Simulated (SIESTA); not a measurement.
The system is NaBi.

```
Bi Na
1.0
     3.40520    0.00000    0.00000
     0.00000    3.40520    0.00000
     0.00000    0.00000    4.86714
Bi Na
1 1
Direct
  0.00000 0.00000 0.00000
  0.50000 0.50000 0.50000
```

The cell is a database's computed one.

```yaml
Program: SIESTA 5.4.2
Task: single point
Functional: PBE
Potentials_or_basis: PseudoDojo 0.4 standard (PBE files)
Basis: DZP (energy shift 0.002 Ry; radii capped at 9.5 bohr)
Grid_cutoff: 800 Ry
Energy_shift: 0.002 Ry
k_mesh: 8 × 8 × 6
Occupations: fermi-dirac, width 0.05 eV
Spin: no spin polarisation
```

On this cell: pressure 1.4 GPa; largest force under 0.003 eV/Å; band gap on the k mesh none (metal or under the smearing width).

The same run follows on a disturbed copy (atoms moved at random, drawn with an rms of 0.05 Å):

```
Bi Na
1.0
     3.40520    0.00000    0.00000
     0.00000    3.40520    0.00000
     0.00000    0.00000    4.86714
Bi Na
1 1
Direct
  0.01001 0.00366 0.99654
  0.50623 0.50353 0.50396
```

Problem. What does the disturbed cell give?

Solution. The energy (extrapolated to zero smearing) moves by +0.9 meV/atom; pressure 1.3 GPa; largest force 0.086 eV/Å; band gap on the k mesh none (metal or under the smearing width).

Forces in eV/Å, atoms in the order of the input:
```
Bi  -0.012  0.000  0.083
Na   0.008 -0.004 -0.085
```

Stress tensor (GPa, compression positive):
```
1.64 0.00 0.00
0.00 1.64 0.00
0.00 0.00 0.72
```

Caveats: semicore shells carry a single zeta, which can move pressures by several GPa and volumes by a few percent; spin-orbit coupling is left out, which moves the levels of the heavy elements; the basis of atomic orbitals isn't converged, which shifts pressures, moduli and gaps.

Time and hardware: two timed runs behind this (PBE single point; inputs of 2 atoms) needed 49 s of wall time each, on one thread of Arm Neoverse V1. Launch command of the longer: `siesta < NaBi.fdf > NaBi.out 2>&1`. The hosts were shared with other jobs, which can slow a run.
